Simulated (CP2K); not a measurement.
CSO:

```
S O C
1.0
     4.46375    0.00000    0.00000
    -1.43324    4.22740    0.00000
    -0.54242   -0.75665    4.14162
S O C
1 1 1
Direct
  0.31168 0.31168 0.99850
  0.78374 0.78374 0.43643
  0.58039 0.58039 0.24835
```

The cell comes from a database or a generator and needn't be the stable form of this composition.

- Program: CP2K 2026.2
- Task: single point
- Functional: PBE
- Potentials or basis: POTENTIAL_UZH S GTH-PBE-q6, O GTH-PBE-q6, C GTH-PBE-q4; TZVP-MOLOPT-PBE-GTH basis
- Density cutoff: 8163 eV
- k mesh: 7 × 7 × 7
- Occupations: fermi-dirac, width 0.05 eV
- Spin: no spin polarisation

On this cell: pressure 0.8 GPa; largest force 0.491 eV/Å; band gap on the k mesh 4.93 eV, indirect (least direct gap 5.01 eV).

The same run follows on a disturbed copy (atoms moved at random, drawn with an rms of 0.05 Å):

```xyz
3
Lattice="4.4638 0.0000 0.0000 -1.4332 4.2274 0.0000 -0.5424 -0.7567 4.1416" Properties=species:S:1:pos:R:3 pbc="T T T"
S     0.4150    0.5614    4.0996
O     2.1732    2.9756    1.7736
C     1.6438    2.2697    1.0945
```

**Question.** What changes?

**Answer.** The energy moves by +96.5 meV/atom; pressure 3.1 GPa; largest force 8.732 eV/Å; band gap on the k mesh 4.61 eV, indirect (least direct gap 4.68 eV).

Forces on the atoms (eV/Å):
```
S    0.733  1.068  1.596
O    3.024  4.078  4.342
C   -3.746 -5.159 -5.968
```

Stress tensor (GPa, compression positive):
```
2.43 3.20 2.53
3.20 4.21 3.26
2.53 3.26 2.73
```

Caveats: an odd mesh through Γ misses points on the zone boundary, where band edges often lie; the basis of atomic orbitals isn't converged, which shifts pressures, moduli and gaps.

Time and hardware: of two timed runs behind this (PBE single point; inputs of 3 atoms), the shorter took 17 s of wall time and the longer 19 s, on one thread of Arm Neoverse V2. Launch command: `OMP_NUM_THREADS=1 cp2k.psmp -i cso_scf.inp -o cso_scf.out`. The hosts were shared with other jobs.
